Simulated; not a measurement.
# Relaxation of RbZn4As3

The start is RbZn4As3, a database structure at a slightly changed volume. Where does it settle when we relax cell and atoms at 5 GPa, and what is it like there?

Computed, not measured: unnamed code, DFT, PBE, no spin polarisation, plane waves, PAW.

## Step 1: The cell

It takes space group P4/mmm (No. 123, tetragonal). The conventional cell has a = 4.229 Å, b = 4.229 Å, c = 10.499 Å, α = 90.00°, β = 90.00°, γ = 90.00°. Rb (site symmetry 4/mmm) is surrounded by 8 As at 3.70 Å and 8 Zn at 4.16 Å and 4 Rb at 4.23 Å. Around Zn (site symmetry 2mm) lie 4 As at 2.54 to 2.69 Å. As (site symmetry 4mm) is surrounded by 4 Zn at 2.54 Å. Around As (site symmetry 4/mmm) lie 8 Zn at 2.69 Å.

Symmetry-reduced, conventional setting; the input below types the cell that was run:

```cif
data_structure
_symmetry_space_group_name_H-M 'P4/mmm'
_symmetry_Int_Tables_number 123
_cell_length_a 4.2292
_cell_length_b 4.2292
_cell_length_c 10.4985
_cell_angle_alpha 90.000
_cell_angle_beta 90.000
_cell_angle_gamma 90.000
_cell_volume 187.78
loop_
_atom_site_label
_atom_site_type_symbol
_atom_site_symmetry_multiplicity
_atom_site_Wyckoff_symbol
_atom_site_fract_x
_atom_site_fract_y
_atom_site_fract_z
_atom_site_occupancy
Rb1 Rb 1 b 0.00000 0.00000 0.50000 1
Zn1 Zn 4 i 0.00000 0.50000 0.15912 1
As1 As 2 h 0.50000 0.50000 0.29233 1
As2 As 1 a 0.00000 0.00000 0.00000 1
```

The first density is read from a saved solution for the starting cell.

## Step 2: The relaxation

input.yaml

```yaml
crystal:
  lattice:
    - [4.229215, 0.0, 0.0]
    - [0.0, 4.229215, 0.0]
    - [0.0, 0.0, 10.498519]
  atoms:
    - { symbol: Rb, position: [0.0, 0.0, 0.5] }
    - { symbol: Zn, position: [0.0, 0.5, 0.15912] }
    - { symbol: Zn, position: [0.5, 0.0, 0.15912] }
    - { symbol: Zn, position: [0.0, 0.5, 0.84088] }
    - { symbol: Zn, position: [0.5, 0.0, 0.84088] }
    - { symbol: As, position: [0.5, 0.5, 0.29233] }
    - { symbol: As, position: [0.5, 0.5, 0.70767] }
    - { symbol: As, position: [0.0, 0.0, 0.0] }
  symmetry: { tolerance: 0.0003 }
kpoints:
  mp_grid: { grid: [8, 8, 4], shift: [0, 0, 0] }
magnetization:
  spin_polarized: false
scf:
  occupations: { method: fermi_dirac }
  lower_state_search: "off"
hamiltonian:
  pseudopotentials: { kind: paw }
  xc: pbe
basis:
  ecutwfc: 420
  fft_grid_basis: typed
relax:
  max_steps: 80
  cell: { p_target: 5.0 }
output:
  forces: true
  stress: true
  eigenvalues: true
  bader: true
  populations: true
  elf: true
  write_potential: true
  volumetric_format: npy
  dos:
    e_range: [-12, 8]
    de: 0.05
    projected: { site_lists: { As: [As], Rb: [Rb], Zn: [Zn] } }
  write_density: true
checkpoint:
  read: saved_state
```

Run with:

```
dft run input.yaml --threads 2 --pin off --max-ram 2560MiB --backend cpu --events-out ev --progress --plain --runs-dir out
```

What it wrote (excerpt; [...] marks lines left out):

```text
Warning: checkpoint.read: basis.xc_grid differs: saved 1, current 2 (points along each axis for each point of the dense box; where the key is left out runs that use forces, runs that use the stress, dielectric runs by a finite field, finite-displacement phonons, runs of [...]
Warning: RAYON_NUM_THREADS=2 ignored (pool sized by the plan → 2); use --threads N
[...]
Pseudopotentials: kind: paw
Pseudopotential: Rb, paw, valence charge 9, recommended cutoff 420 eV (normal), Rb.paw
Pseudopotential: Zn, paw, valence charge 12, recommended cutoff 420 eV (normal), Zn.paw
Pseudopotential: As, paw, valence charge 15, recommended cutoff 420 eV (normal), As.paw
Functional definition: PBE
[...]
Crystal: 8 atoms, lattice volume = 187.779 Å³
Basis set: ecut = 420 eV, 3623 PW (Γ), exchange–correlation on 60×60×144 points (8 copies of the dense FFT grid, shifted against one another)
Bands: 62, of which v1, the nominal top of the filled ones, is band 51 counted from 1 (50 counted from 0)
Symmetry: 16 space group operations
Space group: P4/mmm (ITA 123), of the structure as read, at distance tolerance 1.7e-3 Å
k-points: 45 of 256
[...]
SCF iter   1: F=—  HF=-31114.231740 eV  |F-HF|=—  |Δ(HF+E_count)|=         —  Δρ=1.01e-3  dr2=5.11e-3  ethr=5.37e-6  ⟨swp⟩=2.2  Hψ=16839  notcnv=0
[...]
relax step   1: F+E_penalty+E_count = -31114.23295663 eV  Δ(F+E_penalty+E_count) = +0.000e0 eV  max|allowed force component| = 1.441e-1 eV/Å  Δτ_max = 0.0000 Å  P = -0.762 GPa  Ω = 187.779 Å³  (8 SCF iters, dr2 threshold 1.00e-7 eV, accepted)
[...]
relax step   2: F+E_penalty+E_count = -31113.95963419 eV  Δ(F+E_penalty+E_count) = +2.733e-1 eV  max|allowed force component| = 2.410e-1 eV/Å  Δτ_max = 0.0872 Å  P = +5.311 GPa  Ω = 166.305 Å³  energy of the carried Pulay correction = +7.187e-3 eV  (8 SCF iters, dr2 threshold 8.00e-7 eV, accepted)
[...]
relax step   3: F+E_penalty+E_count = -31113.95219067 eV  Δ(F+E_penalty+E_count) = +7.444e-3 eV  max|allowed force component| = 4.138e-2 eV/Å  Δτ_max = 0.0707 Å  P = +5.024 GPa  Ω = 165.068 Å³  energy of the carried Pulay correction = +7.628e-3 eV  (7 SCF iters, dr2 threshold 8.00e-7 eV, accepted)
[...]
SCF iter   6: F=-31113.968735 eV  HF=-31113.968735 eV  |F-HF|=1.59e-8  |Δ(HF+E_count)|=   5.44e-8  Δρ=6.42e-6  dr2=7.04e-8  ethr=2.62e-10  ⟨swp⟩=11.4  Hψ=23548  notcnv=0
[...]
```

## Step 3: More of the same log

Output, continued:

```text
relax step   4: F+E_penalty+E_count = -31113.96873524 eV  Δ(F+E_penalty+E_count) = -1.654e-2 eV  max|allowed force component| = 7.055e-3 eV/Å  Δτ_max = 0.0130 Å  P = +4.966 GPa  Ω = 165.523 Å³  energy of the carried Pulay correction = +7.465e-3 eV  (6 SCF iters, dr2 threshold 2.67e-7 eV, accepted)
Crystal: 8 atoms, lattice volume = 165.361 Å³
iter 1 solved again at ethr=4.28e-8 eV; its pass at ethr=3.10e-3 eV (dr2=4.36e-5 eV) is discarded
SCF iter   1: F=—  HF=-31113.963785 eV  |F-HF|=—  |Δ(HF+E_count)|=         —  Δρ=9.28e-5  dr2=3.79e-5  ethr=4.28e-8  ⟨swp⟩=3.0  Hψ=13469  notcnv=0
preconditioner: auto → Resta (q_TF=auto, 2.517 Å⁻¹)  ε∞=6.0  [insulator: Δε(μ)=0.475 eV  Ē_g=10.854 eV  σ=0.100 eV  W_gap=0.73  n_scr=46 (ndim 8)  ℏωp=24.2 eV  f_vac=0.035  D(μ)=0.32/eV (n_scr^D=0)  ε∞_Penn≈6.0]
SCF iter   2: F=—  HF=-31113.963810 eV  |F-HF|=—  |Δ(HF+E_count)|=   2.52e-5  Δρ=5.04e-5  dr2=6.65e-6  ethr=3.71e-8  ⟨swp⟩=1.6  Hψ=2836  notcnv=0
SCF iter   3: F=—  HF=-31113.963807 eV  |F-HF|=—  |Δ(HF+E_count)|=   3.26e-6  Δρ=2.66e-5  dr2=1.20e-6  ethr=6.52e-9  ⟨swp⟩=2.0  Hψ=4097  notcnv=0
SCF iter   4: F=—  HF=-31113.963806 eV  |F-HF|=—  |Δ(HF+E_count)|=   3.74e-7  Δρ=1.07e-5  dr2=2.11e-7  ethr=1.17e-9  ⟨swp⟩=2.0  Hψ=4109  notcnv=0
SCF iter   5: F=—  HF=-31113.963806 eV  |F-HF|=—  |Δ(HF+E_count)|=   1.03e-8  Δρ=3.81e-6  dr2=2.99e-8  ethr=2.07e-10  ⟨swp⟩=2.1  Hψ=4809  notcnv=0
SCF iter   6: F=-31113.963806 eV  HF=-31113.963806 eV  |F-HF|=2.29e-9  |Δ(HF+E_count)|=   7.36e-9  Δρ=1.55e-6  dr2=4.57e-9  ethr=1.58e-11  ⟨swp⟩=9.5  Hψ=19701  notcnv=0
SCF 5 converged in 6 iterations: F = -31113.963806 eV  dr2 = 4.57e-9
relax step   5: F+E_penalty+E_count = -31113.96380619 eV  Δ(F+E_penalty+E_count) = +4.929e-3 eV  max|allowed force component| = 3.275e-3 eV/Å  Δτ_max = 0.0013 Å  P = +5.017 GPa  Ω = 165.361 Å³  energy of the carried Pulay correction = +7.523e-3 eV  (6 SCF iters, dr2 threshold 1.62e-8 eV, accepted)
Initial wavefunctions: pseudopotential atomic-orbital guess (no wavefunctions were taken with the density)
iter 1 solved again at ethr=1.08e-7 eV; its pass at ethr=3.10e-3 eV (dr2=1.10e-4 eV) is discarded
SCF iter   1: F=—  HF=-31113.957070 eV  |F-HF|=—  |Δ(HF+E_count)|=         —  Δρ=1.68e-4  dr2=1.42e-5  ethr=1.08e-7  ⟨swp⟩=3.4  Hψ=18776  notcnv=0
preconditioner: auto → Resta (q_TF=auto, 2.517 Å⁻¹)  ε∞=6.0  [insulator: Δε(μ)=0.476 eV  Ē_g=10.855 eV  σ=0.100 eV  W_gap=0.73  n_scr=46 (ndim 8)  ℏωp=24.2 eV  f_vac=0.035  D(μ)=0.32/eV (n_scr^D=0)  ε∞_Penn≈6.0]
SCF iter   2: F=—  HF=-31113.957071 eV  |F-HF|=—  |Δ(HF+E_count)|=   5.40e-7  Δρ=2.63e-4  dr2=5.74e-5  ethr=1.39e-8  ⟨swp⟩=2.1  Hψ=5091  notcnv=0
SCF iter   3: F=—  HF=-31113.957095 eV  |F-HF|=—  |Δ(HF+E_count)|=   2.48e-5  Δρ=4.42e-5  dr2=1.45e-6  ethr=1.39e-8  ⟨swp⟩=2.0  Hψ=4142  notcnv=0
SCF iter   4: F=—  HF=-31113.957091 eV  |F-HF|=—  |Δ(HF+E_count)|=   4.66e-6  Δρ=8.01e-6  dr2=4.45e-8  ethr=1.42e-9  ⟨swp⟩=2.0  Hψ=4343  notcnv=0
SCF iter   5: F=—  HF=-31113.957091 eV  |F-HF|=—  |Δ(HF+E_count)|=   1.89e-7  Δρ=5.63e-6  dr2=1.60e-8  ethr=4.36e-11  ⟨swp⟩=2.0  Hψ=5096  notcnv=0
SCF iter   6: F=—  HF=-31113.957091 eV  |F-HF|=—  |Δ(HF+E_count)|=   6.64e-8  Δρ=1.16e-6  dr2=6.16e-10  ethr=1.56e-11  ⟨swp⟩=2.0  Hψ=5088  notcnv=0
SCF iter   7: F=-31113.957091 eV  HF=-31113.957091 eV  |F-HF|=1.09e-11  |Δ(HF+E_count)|=   1.64e-9  Δρ=2.34e-7  dr2=7.30e-11  ethr=1.00e-12  ⟨swp⟩=5.2  Hψ=16312  notcnv=0
SCF 6 converged in 7 iterations: F = -31113.957091 eV  dr2 = 7.30e-11
relax step   6: F+E_penalty+E_count = -31113.95709097 eV  Δ(F+E_penalty+E_count) = +6.715e-3 eV  max|allowed force component| = 4.141e-3 eV/Å  Δτ_max = 0.0000 Å  P = +5.005 GPa  Ω = 165.361 Å³  stress off target by 6.92e-3 GPa  SCF on the basis re-selected at this cell (its energy is not comparable with the rows above)  (7 SCF iters)
basis re-selected at this cell: Δ(F+E_penalty+E_count) = +6.715e-3 eV, ΔP = -0.012 GPa vs the last step (what re-selecting the basis moved, of the pressure what is left beyond the Pulay correction that the steps carried, after the strain that the cell walked since its last selection, with what the two solves' SCF thresholds leave and, on support functions, any second-order correction that the steps lacked; it is no measure of the basis error at this ecutwfc). This SCF's stress stands 6.92e-3 GPa from its target on what of the cell is left free (relax.cell.stress_tol is 5.00e-2 GPa) and its largest allowed force component is 4.14e-3 eV/Å (relax.f_tol is 1.00e-2 eV/Å): within both
SCF converged after 7 iterations
Free energy (F): -31113.957091 eV
Harris-Foulkes:  -31113.957091 eV  (|F-HF|=1.09e-11)
Internal energy: -31113.944323 eV  (E = F + TS)
E sigma→0 (E₀):  -31113.950707 eV
Entropy (-TS):   -0.012768 eV (-1.596 meV/atom)
Fermi energy:    9.505648 eV
--- Per-component energies (eV) ---
  E_band       = -644.978123
  E_kinetic    = 1032.572596
  E_local      = -14838.054202  (includes V_loc(G=0)·N_el)
  E_nonlocal   = 612.880582
  E_hartree    = 7028.306679
  E_xc         = -921.228560
  E_vxc        = -588.195151  (∫ρ·V_xc dr)
  E_paw        = -15430.589248  (= ΣΔE_a)
  E_vpaw       = -920.794287  (= ΣTr[D̂ρ^β])
  E_aug_tail   = -0.001486  (compensation charges beyond the density's cutoff)
  E_ewald      = -8597.830684
  E_smearing   = -0.012768  (= −TS)
  E_closure    = -0.000000  (closes the sum)
  Σ components = -31113.957091   (vs F -31113.957091, Δ=0.00e0)
--- Forces (eV/Å), atoms counted from 1 ---
  atom   1  Rb    -0.00000000     0.00000000     0.00000000
  atom   2  Zn    -0.00000000     0.00000000    -0.00082328
  atom   3  Zn    -0.00000000     0.00000000    -0.00082328
  atom   4  Zn     0.00000000     0.00000000     0.00082328
  atom   5  Zn     0.00000000     0.00000000     0.00082328
  atom   6  As     0.00000000     0.00000000     0.00414133
  atom   7  As    -0.00000000     0.00000000    -0.00414133
  atom   8  As     0.00000000    -0.00000000     0.00000000
  max |Σ_I F_I| component: 1.73e-18 eV/Å
--- Stress (GPa, compression-positive) ---
        5.006923       0.000000      -0.000000
        0.000000       5.006923       0.000000
       -0.000000       0.000000       5.002064
  P = ⅓ Tr σ = 5.0053 GPa (50.053 kbar)
--- Band table (eV; the first three rows and the last of 45) ---
  k-point 0: bands = ["-26.2079", "-26.2079", "-26.2024", "-26.1953", "-26.1857", "-25.6503", "-25.6503", "-25.6488", "-25.6488", "-25.6486", "-25.6486", "-25.6422", "-25.6422", "-25.6403", "-25.6394", "-17.8689", "-3.3679", "-2.8248", "-1.8736", "-1.8736", "-1.8205", "-1.4618", "1.1873", "1.5266", "1.5474", "1.5544", "1.5544", "1.6156", "1.7538", "1.7538", "1.8125", "1.8309", "1.9957", "1.9957", "2.0028", "2.0870", "2.0870", "2.1810", "2.2060", "2.2344", "2.4249", "2.4268", "4.3348", "5.8166", "6.5181", "6.5181", "7.7500", "7.7500", "9.3272", "9.3272", "9.3526", "9.3622", "10.2877", "10.6827", "10.8575", "11.8641", "12.3589", "13.3854", "13.3854", "14.9197", "14.9898", "15.7347"]
  k-point 1: bands = ["-26.2079", "-26.2079", "-26.2024", "-26.1953", "-26.1857", "-25.6503", "-25.6503", "-25.6488", "-25.6488", "-25.6486", "-25.6486", "-25.6422", "-25.6422", "-25.6403", "-25.6394", "-17.8689", "-3.4068", "-2.6915", "-2.0443", "-1.8736", "-1.8736", "-1.3262", "1.1850", "1.5267", "1.5474", "1.5525", "1.5525", "1.6264", "1.7434", "1.7561", "1.7561", "1.9149", "1.9957", "1.9957", "2.0032", "2.0870", "2.0870", "2.1808", "2.2060", "2.2343", "2.4249", "2.4268", "4.1206", "6.2427", "6.5038", "6.5038", "7.7824", "7.7824", "8.6158", "9.3082", "9.3082", "9.3709", "10.6885", "10.6949", "11.1280", "12.0399", "12.2404", "13.3544", "13.3544", "14.2887", "14.2958", "15.6467"]
  k-point 2: bands = ["-26.2079", "-26.2079", "-26.2024", "-26.1953", "-26.1857", "-25.6503", "-25.6503", "-25.6488", "-25.6488", "-25.6486", "-25.6486", "-25.6422", "-25.6422", "-25.6403", "-25.6394", "-17.8689", "-3.4383", "-2.4103", "-2.3737", "-1.8736", "-1.8736", "-1.2403", "1.1825", "1.5266", "1.5474", "1.5507", "1.5507", "1.6424", "1.7063", "1.7584", "1.7584", "1.9636", "1.9957", "1.9957", "2.0035", "2.0869", "2.0869", "2.1806", "2.2060", "2.2341", "2.4249", "2.4268", "3.9517", "6.4901", "6.4901", "6.7850", "7.8150", "7.8150", "7.9411", "9.2884", "9.2884", "9.3907", "10.5621", "10.8995", "11.5566", "11.8540", "12.7629", "13.3245", "13.3245", "13.5958", "13.6901", "15.5807"]
  k-point 44: bands = ["-26.2082", "-26.2082", "-26.2017", "-26.1936", "-26.1862", "-25.6492", "-25.6492", "-25.6490", "-25.6490", "-25.6486", "-25.6486", "-25.6427", "-25.6427", "-25.6397", "-25.6388", "-17.8227", "-2.2265", "-2.2265", "-2.0426", "-1.9756", "-1.4253", "-1.2956", "1.4172", "1.4172", "1.5817", "1.5817", "1.6547", "1.8113", "1.8113", "1.9159", "1.9159", "1.9417", "1.9417", "2.0792", "2.1089", "2.1314", "2.1442", "2.1483", "2.1860", "2.1860", "2.2630", "2.2938", "3.9483", "3.9483", "5.0896", "5.0896", "5.1912", "6.2180", "6.2180", "6.3973", "7.0096", "10.2861", "10.6542", "10.6542", "12.4050", "12.5745", "13.7789", "13.8817", "13.8817", "16.3649", "16.3649", "18.0986"]
--- Relaxed structure (5 steps of the walk, 5 accepted, 1 SCFs on fresh bases) ---
  F+E_penalty+E_count = -31113.95709097 eV   max|allowed force component| = 4.141e-3 eV/Å   (the final SCF, on the basis selected at the relaxed cell)
  cell:  # Å, volume = 165.3614 Å³
    - [4.086410804376569, 1.1379094769294912e-33, 0.0]
    - [1.1379094769294912e-33, 4.086410804376569, 0.0]
    - [0.0, 0.0, 9.902618199343669]
  atoms:
    - { symbol: Rb, position: [-5.045835798092036e-35, 2.195775190312167e-37, 0.5000000000000001] }
    - { symbol: Zn, position: [2.5143015660207406e-35, 0.5, 0.16387525182498106] }
    - { symbol: Zn, position: [0.5, -9.875429431872344e-36, 0.16387525182498108] }
    - { symbol: Zn, position: [4.791237054506471e-35, 0.5, 0.8361247481750191] }
    - { symbol: Zn, position: [0.5, 1.2827218358595738e-35, 0.8361247481750191] }
    - { symbol: As, position: [0.5, 0.5, 0.3062555819090451] }
    - { symbol: As, position: [0.5, 0.5, 0.6937444180909549] }
    - { symbol: As, position: [1.6426621993347984e-35, 1.5537194068158246e-36, -1.65235065629429e-19] }
--- Löwdin populations: 8 sites ---
  site symbol       q [e]
     0     Rb      8.2811
     1     Zn     10.8371
     2     Zn     10.8371
     3     Zn     10.8371
     4     Zn     10.8371
     5     As     16.3734
     6     As     16.3734
     7     As     16.5940
  spilling = 0.010093 (of n_electrons = 102.000000)
--- Bader charges: 8 sites ---
  site symbol  charge [e]  shift [e]
     0     Rb      0.7458     0.0000
     1     Zn      0.4703     0.0026
     2     Zn      0.4703     0.0026
     3     Zn      0.4703     0.0026
     4     Zn      0.4703     0.0026
     5     As     -0.8534     0.0025
     6     As     -0.8534     0.0025
     7     As     -0.9201     0.0053
  estimated error of the sums over rays = 3.2e-4 e
```

Run time: 90 s. Hardware: 2 threads of Intel Xeon 6975P-C (Granite Rapids), shared host; peak memory 0.79 GiB.

Relaxation path:

| step | energy from step 1 (eV/cell) | largest force component (eV/Å) | pressure (GPa) | volume (Å³) |
| --- | --- | --- | --- | --- |
| 1 | 0.0000 | 0.1441 | -0.76 | 187.78 |
| 2 | 0.2733 | 0.2410 | 5.31 | 166.31 |
| 3 | 0.2808 | 0.0414 | 5.02 | 165.07 |
| 4 | 0.2642 | 0.0071 | 4.97 | 165.52 |
| 5 | 0.2692 | 0.0033 | 5.02 | 165.36 |
| 6 | 0.2759 | 0.0041 | 5.01 | 165.36 |

Step 1 is the start. Step 6 repeats the geometry before on a plane-wave basis chosen anew for that cell, so the energy can jump there without any move; the table keeps such jumps.

| input's cell | before | after | change |
| --- | --- | --- | --- |
| a (Å) | 4.229 | 4.086 | -3.4 % |
| b (Å) | 4.229 | 4.086 | -3.4 % |
| c (Å) | 10.499 | 9.903 | -5.7 % |
| volume (Å³/atom) | 23.47 | 20.67 | -11.9 % |

The largest move, 0.14 Å, apart from the change of the cell, is shared by several atoms, As7 among them.

At a target of 5 GPa the walk lowers the enthalpy E + PV, so the energy alone may rise.

## Step 4: Density of states

Counts of states in windows (eV from the Fermi level; tetrahedra), total and projected:

| from | to | total | As p | Zn s | Zn d |
| --- | --- | --- | --- | --- | --- |
| -8.0 | -7.0 | 38.52 | 0.82 | 0.33 | 36.95 |
| -7.0 | -6.0 | 0.31 | 0.16 | 0.10 | 0.04 |
| -6.0 | -5.0 | 3.33 | 1.66 | 0.78 | 0.52 |
| -5.0 | -4.0 | 1.90 | 1.01 | 0.43 | 0.19 |
| -4.0 | -3.0 | 3.46 | 2.25 | 0.62 | 0.15 |
| -3.0 | -2.0 | 3.65 | 2.97 | 0.13 | 0.15 |
| -2.0 | -1.0 | 4.03 | 3.39 | 0.08 | 0.17 |
| -1.0 | 0.0 | 1.32 | 1.16 | 0.03 | 0.06 |
| 0.0 | 1.0 | 0.42 | 0.06 | 0.18 | 0.00 |
| 1.0 | 2.0 | 4.01 | 0.99 | 1.56 | 0.03 |
| 2.0 | 3.0 | 3.42 | 0.57 | 0.64 | 0.02 |
| 3.0 | 4.0 | 3.87 | 0.44 | 0.43 | 0.01 |

## Step 5: Charges

Gathered by element (positive charge: electrons given up): Löwdin charges also hold the electrons that the projection spills.

| element | atoms | Bader charge (e) | Bader volume (Å³) | Löwdin charge (e) |
| --- | --- | --- | --- | --- |
| Rb | 1 | +0.75 | 25.4 | +0.72 |
| Zn | 4 | +0.47 | 14.8 | +1.16 |
| As | 3 | -0.92 to -0.85 | 23.4 to 28.6 | -1.59 to -1.37 |

Löwdin charges rest on a small set of atomic orbitals that misses 1.0 % of the electrons, so they need not add up to the cell's charge and can differ from Bader's even in sign.

## Step 6: Fields in real space

Maps in the plane spanned by a and b at height 0.836 along c (axes of the input's cell), one cell: a runs left to right (12 points from zero), b bottom to top (12 points), 90° apart. Near the nuclei they are pseudo-fields.

Valence density. Values in e/Å³, 12 rows by 12 columns:
```
 0.12  0.12  0.14  0.25  0.82  4.77 13.40  4.77  0.82  0.25  0.14  0.12
 0.14  0.14  0.15  0.19  0.37  0.83  1.23  0.83  0.37  0.19  0.15  0.14
 0.29  0.25  0.19  0.18  0.21  0.28  0.33  0.28  0.21  0.18  0.19  0.25
 1.23  0.82  0.37  0.21  0.19  0.20  0.20  0.20  0.19  0.21  0.37  0.82
13.50  4.77  0.83  0.28  0.20  0.18  0.18  0.18  0.20  0.28  0.83  4.77
46.00 13.40  1.23  0.33  0.20  0.18  0.18  0.18  0.20  0.33  1.23 13.40
13.50  4.77  0.83  0.28  0.20  0.18  0.18  0.18  0.20  0.28  0.83  4.77
 1.23  0.82  0.37  0.21  0.19  0.20  0.20  0.20  0.19  0.21  0.37  0.82
 0.29  0.25  0.19  0.18  0.21  0.28  0.33  0.28  0.21  0.18  0.19  0.25
 0.14  0.14  0.15  0.19  0.37  0.83  1.23  0.83  0.37  0.19  0.15  0.14
 0.12  0.12  0.14  0.25  0.82  4.77 13.40  4.77  0.82  0.25  0.14  0.12
 0.11  0.12  0.14  0.29  1.23 13.50 46.00 13.50  1.23  0.29  0.14  0.12
```

ELF. Ten even steps from '0' (0.00) to '9' (0.43):
```
555430003455
455443234455
444655555644
234589898543
003599999530
002589998520
003599999530
234589898543
444655555644
455443234455
555430003455
554420002445
```

Atoms within 0.2 Å of the plane, in fractions of a and b: Zn at (0.00, 0.50), Zn at (0.50, 0.00).

Scans along the contacts give these minima of the density:

| contact | length (Å) | minimum at (fraction) | density (e/Å³) | ELF |
| --- | --- | --- | --- | --- |
| Zn2–As6 | 2.482 | 0.45 | 0.399 | 0.38 |
| Zn2–Zn3 | 2.889 | 0.50 | 0.178 | 0.27 |

```
fraction  Zn2–As6  Zn2–Zn3
     0.2     4.23     2.33
     0.3    0.922    0.529
     0.4    0.443    0.226
     0.5    0.413    0.178
     0.6    0.564    0.226
     0.7     1.28    0.529
     0.8     6.23     2.33
```

(Smooth valence density in e/Å³ at fractions of each contact.)

## Step 7: Outcome

```
                            quantity                                                                      value
                               moves                                                                          4
                        largest move                                                                0.14 Å (As)
space group (0.01 Å), before / after                                                            P4/mmm / P4/mmm
                                cell  a = 4.086 Å, b = 4.086 Å, c = 9.903 Å, α = 90.00°, β = 90.00°, γ = 90.00°
                              volume                                                    20.67 Å³/atom (-11.9 %)
                 pressure at the end                                                                   5.01 GPa
                           character                               not settled: levels touch at the Fermi level
                       Bader charges                                    Rb +0.75, Zn +0.47, As -0.92 to -0.85 e
```

**Reading.** The volume shrank by 11.9 %, and the largest move of an atom is 0.14 Å apart from the change of the cell. With 16 symmetry operations imposed, the end may be a saddle point towards distortions that break them. Counted by bands, filled and empty levels lie 0.01 eV apart on this mesh, less than the smearing, so this level nearly closes the gap; whether the cell conducts is not settled here. By Bader's partition Rb gives up most (+0.75 e) and As takes most (-0.88 e).
